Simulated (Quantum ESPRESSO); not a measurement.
# Nb2N (P-3m1) in Quantum ESPRESSO: equation of state

How stiff is Nb2N in PBE, and what volume does it want? The cell is scaled to several volumes.

All numbers are computed with Quantum ESPRESSO 7.5; they aren't measurements. Logs are shortened: lines on timing, memory, paths and dates and some standing lists are left out, and cuts for length are marked.

### Step 1. Starting point

The structure is trigonal, space group P-3m1 (No. 164). Conventional cell: a = 3.157 Å, b = 3.157 Å, c = 4.857 Å, α = 90.00°, β = 90.00°, γ = 120.00°. Around Nb (site symmetry 3m) lie 3 N at 2.18 Å. N (site symmetry -3m) is surrounded by 6 Nb at 2.18 Å.

The cell comes from a database or a generator and needn't be the stable form of this composition.

### Step 2. Single point, PBE, 13.14 Å³/atom

pw.in

```
&CONTROL
  calculation = 'scf'
  prefix = 'pwscf'
  outdir = './tmp'
  pseudo_dir = './pseudo'
  tprnfor = .true.
  tstress = .true.
  disk_io = 'nowf'
/
&SYSTEM
  ibrav = 0
  nat = 3
  ntyp = 2
  ecutwfc = 60
  ecutrho = 480
  nbnd = 23
  occupations = 'smearing'
  smearing = 'fd'
  degauss = 0.00367493
/
&ELECTRONS
  conv_thr = 6d-10
  electron_maxstep = 120
  mixing_beta = 0.5
/
ATOMIC_SPECIES
Nb    92.9064 Nb.pbe-spn-kjpaw_psl.0.3.0.UPF
N     14.0070 N.pbe-n-radius_5.UPF
CELL_PARAMETERS angstrom
   3.0929648304    0.0000000000    0.0000000000
  -1.5464824152    2.6785861161    0.0000000000
   0.0000000000    0.0000000000    4.7575489971
ATOMIC_POSITIONS crystal
Nb     0.3333333333    0.6666666667    0.7475800000
Nb     0.6666666667    0.3333333333    0.2524200000
N      0.0000000000    0.0000000000    0.5000000000
K_POINTS automatic
10 10 6 0 0 0
```

Potentials or basis: SSSP 1.3 efficiency PBE.

Started as:

```sh
$ OMP_NUM_THREADS=1 pw.x -in pw.in > pw.out
```

pw.out:

```text
This program is part of the open-source Quantum ESPRESSO suite
     for quantum simulation of materials; please cite
         "P. Giannozzi et al., J. Phys.:Condens. Matter 21 395502 (2009);
         "P. Giannozzi et al., J. Phys.:Condens. Matter 29 465901 (2017);
         "P. Giannozzi et al., J. Chem. Phys. 152 154105 (2020);
     in publications or presentations arising from this work. More details at

     file Nb.pbe-spn-kjpaw_psl.0.3.0.UPF: wavefunction(s)  4S 4P renormalized
     Message from routine setup:
     using ibrav=0 with symmetry is DISCOURAGED, use correct ibrav instead

     G-vector sticks info
     --------------------
     sticks:   dense  smooth     PW     G-vecs:    dense   smooth      PW
     Sum        1135     559    163                47337    16755    2743

     Using Slab Decomposition

     bravais-lattice index     =            0
     lattice parameter (alat)  =       5.8449  a.u.
     unit-cell volume          =     265.9870 (a.u.)^3
     number of atoms/cell      =            3
     number of atomic types    =            2
     number of electrons       =        31.00
     number of Kohn-Sham states=           23
     kinetic-energy cutoff     =      60.0000  Ry
     charge density cutoff     =     480.0000  Ry
     scf convergence threshold =      6.0E-10
     mixing beta               =       0.5000
     number of iterations used =            8  plain     mixing
     Exchange-correlation= PBE
                           (   1   4   3   4   0   0   0)

     celldm(1)=   5.844856  celldm(2)=   0.000000  celldm(3)=   0.000000
     celldm(4)=   0.000000  celldm(5)=   0.000000  celldm(6)=   0.000000

     crystal axes: (cart. coord. in units of alat)
               a(1) = (   1.000000   0.000000   0.000000 )
               a(2) = (  -0.500000   0.866025   0.000000 )
               a(3) = (   0.000000   0.000000   1.538184 )

     reciprocal axes: (cart. coord. in units 2 pi/alat)
               b(1) = (  1.000000  0.577350 -0.000000 )
               b(2) = (  0.000000  1.154701  0.000000 )
               b(3) = (  0.000000 -0.000000  0.650117 )

     PseudoPot. # 1 for Nb read from file:
     Nb.pbe-spn-kjpaw_psl.0.3.0.UPF
     Pseudo is Projector augmented-wave + core cor, Zval = 13.0
     Generated using "atomic" code by A. Dal Corso  v.5.0.99 svn rev. 10869
     Shape of augmentation charge: PSQ
     Using radial grid of 1227 points,  6 beta functions with:
                l(1) =   0
                l(2) =   0
                l(3) =   1
                l(4) =   1
                l(5) =   2
                l(6) =   2
     Q(r) pseudized with 0 coefficients

     PseudoPot. # 2 for N  read from file:
     N.pbe-n-radius_5.UPF
     Pseudo is Ultrasoft + core correction, Zval =  5.0
     Generated using "atomic" code by A. Dal Corso  v.5.1
     Using radial grid of 1085 points,  4 beta functions with:
                l(1) =   0
                l(2) =   0
                l(3) =   1
                l(4) =   1
     Q(r) pseudized with 0 coefficients

     atomic species   valence    mass     pseudopotential
     Nb               13.00    92.90640     Nb( 1.00)
     N                 5.00    14.00700     N ( 1.00)

     12 Sym. Ops., with inversion, found

   Cartesian axes

     site n.     atom                  positions (alat units)
         1        Nb     tau(   1) = (  -0.0000000   0.5773503   1.1499156  )
         2        Nb     tau(   2) = (   0.5000000   0.2886751   0.3882684  )
         3        N      tau(   3) = (   0.0000000   0.0000000   0.7690920  )

     number of k points=    72  Fermi-Dirac smearing, width (Ry)=  0.0037
                       cart. coord. in units 2pi/alat
        k(    1) = (   0.0000000   0.0000000   0.0000000), wk =   0.0033333
        k(    2) = (   0.0000000   0.0000000   0.1083529), wk =   0.0066667
        k(    3) = (   0.0000000   0.0000000   0.2167058), wk =   0.0066667
        k(    4) = (   0.0000000   0.0000000  -0.3250586), wk =   0.0033333
        k(    5) = (   0.0000000   0.1154701   0.0000000), wk =   0.0200000
        k(    6) = (   0.0000000   0.1154701   0.1083529), wk =   0.0200000
[... 64 lines left out ...]
        k(   71) = (  -0.2000000   0.4618802  -0.1083529), wk =   0.0400000
        k(   72) = (  -0.2000000   0.4618802  -0.2167058), wk =   0.0400000

     Dense  grid:    47337 G-vectors     FFT dimensions: (  45,  45,  64)

     Smooth grid:    16755 G-vectors     FFT dimensions: (  30,  30,  45)

     Check: negative core charge=   -0.000004

     Initial potential from superposition of free atoms

     starting charge      30.9957, renormalised to      31.0000
     Starting wfcs are   24 randomized atomic wfcs

     Self-consistent Calculation

     iteration #  1     ecut=    60.00 Ry     beta= 0.50
     Davidson diagonalization with overlap
     ethr =  1.00E-02,  avg # of iterations =  2.9

     total energy              =    -688.49490469 Ry
     estimated scf accuracy    <       1.02001832 Ry

     iteration #  2     ecut=    60.00 Ry     beta= 0.50
     Davidson diagonalization with overlap
     ethr =  3.29E-03,  avg # of iterations =  2.3

     total energy              =    -688.70438902 Ry
     estimated scf accuracy    <       1.03982583 Ry

     iteration #  3     ecut=    60.00 Ry     beta= 0.50
     Davidson diagonalization with overlap
     ethr =  3.29E-03,  avg # of iterations =  1.8

     total energy              =    -688.89699396 Ry
     estimated scf accuracy    <       0.02304493 Ry

     iteration #  4     ecut=    60.00 Ry     beta= 0.50
     Davidson diagonalization with overlap
     ethr =  7.43E-05,  avg # of iterations =  3.0

     total energy              =    -688.90175895 Ry
     estimated scf accuracy    <       0.00279996 Ry

     iteration #  5     ecut=    60.00 Ry     beta= 0.50
     Davidson diagonalization with overlap
     ethr =  9.03E-06,  avg # of iterations =  3.4
[... 15 lines left out ...]
     total energy              =    -688.90210068 Ry
     estimated scf accuracy    <       0.00000048 Ry

     iteration #  8     ecut=    60.00 Ry     beta= 0.50
     Davidson diagonalization with overlap
     ethr =  1.55E-09,  avg # of iterations =  5.1

     total energy              =    -688.90210119 Ry
     estimated scf accuracy    <       0.00000023 Ry

     iteration #  9     ecut=    60.00 Ry     beta= 0.50
     Davidson diagonalization with overlap
     ethr =  7.44E-10,  avg # of iterations =  2.2

     total energy              =    -688.90210125 Ry
     estimated scf accuracy    <       0.00000005 Ry

     iteration # 10     ecut=    60.00 Ry     beta= 0.50
     Davidson diagonalization with overlap
     ethr =  1.55E-10,  avg # of iterations =  2.0

     End of self-consistent calculation

          k = 0.0000 0.0000 0.0000 (  2093 PWs)   bands (ev):

   -36.1295 -35.9126 -12.8765 -11.8820 -11.8820 -11.7142 -11.7142 -11.5346
     2.8556  11.7083  13.2662  13.2662  16.0956  18.8902  18.9886  18.9886
    19.4210  19.4210  20.0209  20.6039  20.6039  25.3160  25.7424

          k = 0.0000 0.0000 0.1084 (  2074 PWs)   bands (ev):

   -36.1156 -35.9270 -12.7979 -11.8709 -11.8709 -11.7255 -11.7255 -11.6275
     2.9022  11.6539  13.2210  13.2210  16.3012  18.4833  18.6976  18.6976
    19.7322  19.7322  20.4893  21.0036  21.0036  24.4697  25.2202

          k = 0.0000 0.0000 0.2167 (  2074 PWs)   bands (ev):

   -36.0785 -35.9652 -12.5853 -11.8684 -11.8404 -11.8404 -11.7563 -11.7563
     2.9965  11.5466  13.1358  13.1358  16.8109  17.9390  18.3040  18.3040
    20.5484  20.5484  21.0994  21.6101  21.6101  23.1651  24.0526

          k = 0.0000 0.0000-0.3251 (  2086 PWs)   bands (ev):

   -36.0413 -36.0031 -12.3826 -12.0852 -11.8020 -11.8020 -11.7949 -11.7949
     3.0441  11.4935  13.0955  13.0955  17.2568  17.5661  18.1510  18.1510
    21.2505  21.2505  21.3444  21.8086  21.8086  22.5850  23.2637

          k = 0.0000 0.1155 0.0000 (  2085 PWs)   bands (ev):

   -36.1161 -35.9086 -12.8379 -11.9610 -11.9124 -11.7887 -11.7170 -11.5515
     2.9265  11.9225  12.9016  13.2916  16.4571  18.0279  18.6906  19.0767
    19.2638  19.3728  20.7338  21.1066  21.3683  24.8310  25.6304
[... 69 lines left out ...]
   -35.9854 -35.8902 -12.6776 -12.4221 -12.2887 -12.1265 -11.7914 -11.7796
     3.2378  11.8973  13.1935  13.2912  15.3006  17.2259  18.2723  20.4893
    21.4210  22.0212  22.1899  23.1373  23.4986  23.9034  25.6212

          k = 0.0000 0.4619 0.1084 (  2088 PWs)   bands (ev):

   -35.9793 -35.8963 -12.7632 -12.4162 -12.2117 -12.1031 -11.8045 -11.7820
     3.2022  12.0298  13.2746  13.2930  15.7156  17.0308  17.9375  20.0399
    20.6783  21.8653  22.5622  23.0482  23.1349  25.0046  25.9702

          k = 0.0000 0.4619 0.2167 (  2090 PWs)   bands (ev):

   -35.9628 -35.9129 -12.8127 -12.5440 -12.0457 -12.0193 -11.8646 -11.7858
     3.1804  12.0319  13.2063  13.4122  16.3075  17.0402  17.8845  19.7953
    19.8523  21.6988  22.3739  22.7896  23.1504  25.6900  26.3270

          k = 0.0000 0.4619-0.3251 (  2092 PWs)   bands (ev):

   -35.9461 -35.9296 -12.7822 -12.6500 -11.9993 -11.9122 -11.8898 -11.8356
     3.1941  11.8923  13.1553  13.4252  16.3413  17.4252  18.0697  19.7354
    20.0156  21.6656  21.7083  22.4206  23.6161  25.5904  26.4047

          k = 0.0000-0.5774 0.0000 (  2088 PWs)   bands (ev):

   -35.9643 -35.8936 -12.7482 -12.4388 -12.2550 -12.1491 -11.8526 -11.7890
     3.2411  11.8884  13.1554  13.3599  15.1089  17.2654  18.4781  21.0680
    21.4319  22.7036  22.7041  23.2961  23.3262  23.3425  25.5642

          k = 0.0000-0.5774 0.1084 (  2078 PWs)   bands (ev):

   -35.9596 -35.8981 -12.7901 -12.5083 -12.1698 -12.1274 -11.8193 -11.8122
     3.2297  11.8632  13.2217  13.2928  15.3660  17.3913  18.3778  20.8729
    20.9580  22.2249  22.5640  22.9581  23.4619  24.3809  25.7796

          k = 0.0000-0.5774 0.2167 (  2086 PWs)   bands (ev):

   -35.9473 -35.9104 -12.8351 -12.6430 -12.0696 -12.0015 -11.8729 -11.7933
     3.2075  11.8143  13.1834  13.3619  15.9434  17.6443  18.1786  20.1179
    20.3607  21.9869  22.3926  22.8347  23.3316  25.3054  26.4095

          k = 0.0000-0.5774-0.3251 (  2104 PWs)   bands (ev):

   -35.9349 -35.9228 -12.8373 -12.7168 -12.0178 -11.9262 -11.8846 -11.8270
     3.1966  11.7894  13.1400  13.4362  16.2861  17.7965  18.0691  19.6656
    20.0961  21.9782  22.3672  22.7710  23.1385  25.6667  26.8846

          k = 0.1000 0.1732 0.0000 (  2083 PWs)   bands (ev):

   -36.0912 -35.9018 -12.7654 -12.0735 -12.0306 -11.8631 -11.7439 -11.5855
     3.0369  12.2939  12.4906  13.3030  16.7906  17.1945  18.2229  18.9475
    19.6264  19.8944  21.3484  21.4970  22.5279  24.3815  25.3829

          k = 0.1000 0.1732 0.1084 (  2089 PWs)   bands (ev):

   -36.0792 -35.9143 -12.7130 -12.0512 -12.0306 -11.8904 -11.7588 -11.6262
     3.0566  12.2224  12.6052  13.2726  16.7007  17.2508  18.4502  18.6482
    19.5797  20.2116  21.2703  21.7556  22.8147  23.7737  25.1161

          k = 0.1000 0.1732 0.2167 (  2086 PWs)   bands (ev):

   -36.0466 -35.9476 -12.5761 -12.1107 -11.9710 -11.9032 -11.7991 -11.7261
     3.0962  12.1417  12.7657  13.2239  16.7209  17.2966  18.0152  18.7687
    19.7673  20.8686  21.4601  21.8080  22.9125  23.3962  24.2942

          k = 0.1000 0.1732-0.3251 (  2092 PWs)   bands (ev):

   -36.0140 -35.9807 -12.4618 -12.2097 -11.9025 -11.8599 -11.8350 -11.8253
     3.1160  12.1086  12.8367  13.2035  16.8340  17.4803  17.4941  18.7240
    20.4837  20.8715  21.4713  21.6942  22.7775  23.4045  24.6681

          k = 0.1000 0.2887 0.0000 (  2078 PWs)   bands (ev):
[... 241 lines left out ...]
   -35.9599 -35.8979 -12.7306 -12.5085 -12.2113 -12.1182 -11.8714 -11.7954
     3.2507  11.9355  13.1394  13.3129  15.5120  17.3766  18.2312  20.7490
    21.0610  22.0524  22.3224  23.0757  23.7192  24.0720  26.0012

          k =-0.1000 0.5196-0.2167 (  2088 PWs)   bands (ev):

   -35.9474 -35.9103 -12.7682 -12.6371 -12.1565 -11.9972 -11.9051 -11.7603
     3.2375  11.8802  13.1734  13.2432  16.0688  17.6594  18.2415  19.6641
    20.9809  21.4755  22.2171  22.8737  23.7915  24.7438  26.6212

          k =-0.2000 0.4619-0.1084 (  2086 PWs)   bands (ev):

   -35.9603 -35.8976 -12.6264 -12.5193 -12.2223 -12.1318 -11.9572 -11.7909
     3.2627  12.2125  13.0031  13.3776  16.0534  16.9939  17.6991  20.2531
    21.1864  21.5898  22.2932  23.3045  23.5216  24.7076  26.1965

          k =-0.2000 0.4619-0.2167 (  2096 PWs)   bands (ev):

   -35.9477 -35.9101 -12.6543 -12.6097 -12.2503 -12.0911 -11.8917 -11.7405
     3.2643  12.1780  12.8886  13.3235  16.5432  17.4383  17.8840  19.6895
    20.0161  21.4606  22.6113  23.2417  23.8268  24.4190  26.8108

     the Fermi energy is    19.3236 ev

!    total energy              =    -688.90210126 Ry
     estimated scf accuracy    <          5.6E-11 Ry
     smearing contrib. (-TS)   =      -0.00075870 Ry
     internal energy E=F+TS    =    -688.90134255 Ry

     The total energy is F=E-TS. E is the sum of the following terms:
     one-electron contribution =     -23.74920050 Ry
     hartree contribution      =      33.72305113 Ry
     xc contribution           =     -63.46852569 Ry
     ewald contribution        =    -218.41845540 Ry
     one-center paw contrib.   =    -416.98821209 Ry

     convergence has been achieved in  10 iterations

     Forces acting on atoms (cartesian axes, Ry/au):

     atom    1 type  1   force =     0.00000000   -0.00000000    0.01048582
     atom    2 type  1   force =     0.00000000    0.00000000   -0.01048582
     atom    3 type  2   force =     0.00000000   -0.00000000    0.00000000

     Total force =     0.014829     Total SCF correction =     0.000020

     Computing stress (Cartesian axis) and pressure

          total   stress  (Ry/bohr**3)                   (kbar)     P=      135.23
   0.00090616   0.00000000  -0.00000000          133.30        0.00       -0.00
   0.00000000   0.00090616  -0.00000000            0.00      133.30       -0.00
  -0.00000000  -0.00000000   0.00094547           -0.00       -0.00      139.08

=------------------------------------------------------------------------------=
   JOB DONE.
=------------------------------------------------------------------------------=
```

It took 67 s on 1 thread of Arm Neoverse V1, shared host; peak memory 0.26 GiB.

Results:

```
Free energy            : -9372.9906 eV
Pressure               : 13.5 GPa
Largest force          : 0.270 eV/Å
Band gap on the k mesh : none (metal or under the smearing width)
```

### Step 3. Single point, PBE, 13.42 Å³/atom

Edit pw.in of step 2 so:

```diff
@@ -29,5 +29,5 @@
 CELL_PARAMETERS angstrom
-   3.0929648304    0.0000000000    0.0000000000
-  -1.5464824152    2.6785861161    0.0000000000
-   0.0000000000    0.0000000000    4.7575489971
+   3.1147469906    0.0000000000    0.0000000000
+  -1.5573734952    2.6974500202    0.0000000000
+   0.0000000000    0.0000000000    4.7910539672
 ATOMIC_POSITIONS crystal
```

Potentials or basis: SSSP 1.3 efficiency PBE.

Started as:

```sh
$ OMP_NUM_THREADS=1 pw.x -in pw.in > pw.out
```

Run time: 65 s. Hardware: 1 thread of Arm Neoverse V1, shared host; peak memory 0.27 GiB.

Results (log left out):

- Free energy: -9373.0461 eV
- Pressure: 7.2 GPa
- Largest force: 0.092 eV/Å
- Band gap on the k mesh: none (metal or under the smearing width)

### Step 4. Single point, PBE, 13.70 Å³/atom

Edit pw.in of step 3 so:

```diff
@@ -29,5 +29,5 @@
 CELL_PARAMETERS angstrom
-   3.1147469906    0.0000000000    0.0000000000
-  -1.5573734952    2.6974500202    0.0000000000
-   0.0000000000    0.0000000000    4.7910539672
+   3.1362286831    0.0000000000    0.0000000000
+  -1.5681143415    2.7160537116    0.0000000000
+   0.0000000000    0.0000000000    4.8240967628
 ATOMIC_POSITIONS crystal
```

Started as:

```sh
$ OMP_NUM_THREADS=1 pw.x -in pw.in > pw.out
```

Run time: 67 s. Hardware: 1 thread of Arm Neoverse V1, shared host; peak memory 0.27 GiB.

Results (log left out):

```yaml
Free_energy: -9373.0704 eV
Pressure: 1.6 GPa
Largest_force: 0.071 eV/Å
Band_gap_on_the_k_mesh: none (metal or under the smearing width)
```

### Step 5. Single point, PBE, 13.98 Å³/atom

Edit pw.in of step 4 so:

```diff
@@ -29,5 +29,5 @@
 CELL_PARAMETERS angstrom
-   3.1362286831    0.0000000000    0.0000000000
-  -1.5681143415    2.7160537116    0.0000000000
-   0.0000000000    0.0000000000    4.8240967628
+   3.1574200603    0.0000000000    0.0000000000
+  -1.5787100301    2.7344059826    0.0000000000
+   0.0000000000    0.0000000000    4.8566930000
 ATOMIC_POSITIONS crystal
```

Started as:

```sh
$ OMP_NUM_THREADS=1 pw.x -in pw.in > pw.out
```

It took 67 s on 1 thread of Arm Neoverse V1, shared host; peak memory 0.28 GiB.

The run converged. Its results:

```yaml
Free_energy: -9373.0668 eV
Pressure: -3.5 GPa
Largest_force: 0.220 eV/Å
Band_gap_on_the_k_mesh: none (metal or under the smearing width)
```

### Step 6. Single point, PBE, 14.26 Å³/atom

Edit pw.in of step 5 so:

```diff
@@ -29,5 +29,5 @@
 CELL_PARAMETERS angstrom
-   3.1574200603    0.0000000000    0.0000000000
-  -1.5787100301    2.7344059826    0.0000000000
-   0.0000000000    0.0000000000    4.8566930000
+   3.1783307363    0.0000000000    0.0000000000
+  -1.5891653681    2.7525151592    0.0000000000
+   0.0000000000    0.0000000000    4.8888574672
 ATOMIC_POSITIONS crystal
```

Potentials or basis: SSSP 1.3 efficiency PBE.

Started as:

```sh
$ OMP_NUM_THREADS=1 pw.x -in pw.in > pw.out
```

Run time: 68 s. Hardware: 1 thread of Arm Neoverse V1, shared host; peak memory 0.28 GiB.

It converged, with:

```yaml
Free_energy: -9373.0380 eV
Pressure: -8.0 GPa
Largest_force: 0.357 eV/Å
Band_gap_on_the_k_mesh: none (metal or under the smearing width)
```

### Step 7. Single point, PBE, 14.54 Å³/atom

Edit pw.in of step 6 so:

```diff
@@ -29,5 +29,5 @@
 CELL_PARAMETERS angstrom
-   3.1783307363    0.0000000000    0.0000000000
-  -1.5891653681    2.7525151592    0.0000000000
-   0.0000000000    0.0000000000    4.8888574672
+   3.1989698259    0.0000000000    0.0000000000
+  -1.5994849129    2.7703891351    0.0000000000
+   0.0000000000    0.0000000000    4.9206041844
 ATOMIC_POSITIONS crystal
```

Started as:

```sh
$ OMP_NUM_THREADS=1 pw.x -in pw.in > pw.out
```

Run time: 68 s. Hardware: 1 thread of Arm Neoverse V1, shared host; peak memory 0.29 GiB.

The run converged. Its results:

```
Free energy            : -9372.9866 eV
Pressure               : -12.1 GPa
Largest force          : 0.482 eV/Å
Band gap on the k mesh : none (metal or under the smearing width)
```

### Step 8. Single point, PBE, 14.82 Å³/atom

Edit pw.in of step 7 so:

```diff
@@ -29,5 +29,5 @@
 CELL_PARAMETERS angstrom
-   3.1989698259    0.0000000000    0.0000000000
-  -1.5994849129    2.7703891351    0.0000000000
-   0.0000000000    0.0000000000    4.9206041844
+   3.2193459793    0.0000000000    0.0000000000
+  -1.6096729896    2.7880354016    0.0000000000
+   0.0000000000    0.0000000000    4.9519464574
 ATOMIC_POSITIONS crystal
```

Started as:

```sh
$ OMP_NUM_THREADS=1 pw.x -in pw.in > pw.out
```

Wall time 69 s (1 thread of Arm Neoverse V1, shared host); peak memory 0.29 GiB.

Results (log left out):

```
Free energy            : -9372.9150 eV
Pressure               : -15.7 GPa
Largest force          : 0.597 eV/Å
Band gap on the k mesh : none (metal or under the smearing width)
```

### Step 9. Equation of state, PBE

Potentials or basis: SSSP 1.3 efficiency PBE.

This step only gathers the single runs of the series.

What came out:

```yaml
Equilibrium_volume: 13.80 Å³/atom
Bulk_modulus_at_fixed_shape_and_positions: 254 GPa
Pressure_derivative_of_the_bulk_modulus: 4.3
```

Energy against volume, from the lowest point:
```
volume (Å³/atom)  energy (meV/atom)
          13.138              26.62
          13.418               8.11
          13.697               0.00
          13.977               1.22
          14.257              10.83
          14.536              27.94
          14.816              51.81
```

Caveat: the cell was scaled at fixed shape and fractional positions, which overstates the stiffness of a crystal with free parameters, most of all of layers and chains.
